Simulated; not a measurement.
## Tuning gaps by epitaxial strain

Plane-wave DFT, r2SCAN, scalar-relativistic PAW potentials, cutoff 500 eV, no spin-orbit coupling; no spin polarisation. Equal strain along a and b of the conventional cell, c and the atoms relaxed; gaps sought over the whole zone.

| crystal | strain: gap (eV) |
| --- | --- |
| SnO₂ (P4_2/mnm) | -6.0 %: 2.406; -4.0 %: 2.196; -2.0 %: 1.980; +0.0 %: 1.768; +2.0 %: 1.577; +4.0 %: 1.424; +6.0 %: 1.321 |
| GaN (P6_3mc) | -6.0 %: 2.315; -4.0 %: 2.417; -2.0 %: 2.423; +0.0 %: 2.351; +2.0 %: 2.099; +4.0 %: 1.815; +6.0 %: 1.546 |
| CsCdCl₃ (Pm-3m) | -6.0 %: 2.367; -4.0 %: 2.427; -2.0 %: 2.465; +0.0 %: 2.484; +2.0 %: 2.386; +4.0 %: 2.309; +6.0 %: 2.248 |
| ZnS (P6_3mc) | -3.0 %: 2.746; -2.0 %: 2.778; -1.0 %: 2.787; +0.0 %: 2.777; +1.0 %: 2.753; +2.0 %: 2.657; +3.0 %: 2.555 |
| SiC (P6_3mc) | -6.0 %: 1.720; -4.0 %: 2.089; -2.0 %: 2.397; +0.0 %: 2.652; +2.0 %: 2.783; +4.0 %: 2.594; +6.0 %: 2.314 |

**Question.** What are the slopes on either side of zero strain, and why can they differ?

**Answer.** SnO₂ (P4_2/mnm) -106 and -96; GaN (P6_3mc) -36 and -126; CsCdCl₃ (Pm-3m) +10 and -49; ZnS (P6_3mc) -10 and -24; SiC (P6_3mc) +128 and +66 meV per % (over the first step on the compressive side, then on the tensile side; a positive slope means the gap grows as the plane is stretched). The slope drops from the first side to the second in GaN (P6_3mc), CsCdCl₃ (Pm-3m), SiC (P6_3mc). The gap is the smallest distance between any valence top and conduction valley, so its slope drops where another pair takes over. In CsCdCl₃ (Pm-3m) the shear part of the strain lowers the cubic symmetry and splits a degenerate band edge or a set of equal valleys, and whichever member moves into the gap sets it on each side of zero. In GaN (P6_3mc), SiC (P6_3mc) the strain keeps the symmetry, so nothing splits at zero; most likely two bands or valleys cross within a step of it. Relaxations kept the strained cell's symmetry, so distortions at large strain weren't sought, and coherent films seldom hold more than 2 to 3 %. Splitting by shear is how strain cuts scattering and transport mass in Si and Ge channels; masses under strain weren't computed. The slope of one pair of band edges is as a rule more reliable than the Kohn–Sham gap, while the strain at which pairs cross shifts with the functional.

Spin-orbit coupling, left out, matters for the members with heavy elements.

Cost: about 39 core-minutes for the runs cited, on Intel Xeon Processor @ 2.50GHz (Skylake/Cascade Lake), AMD EPYC 7R43 (Zen 3), Intel Xeon Platinum 8259CL (Skylake/Cascade Lake) and other processors (shared hosts).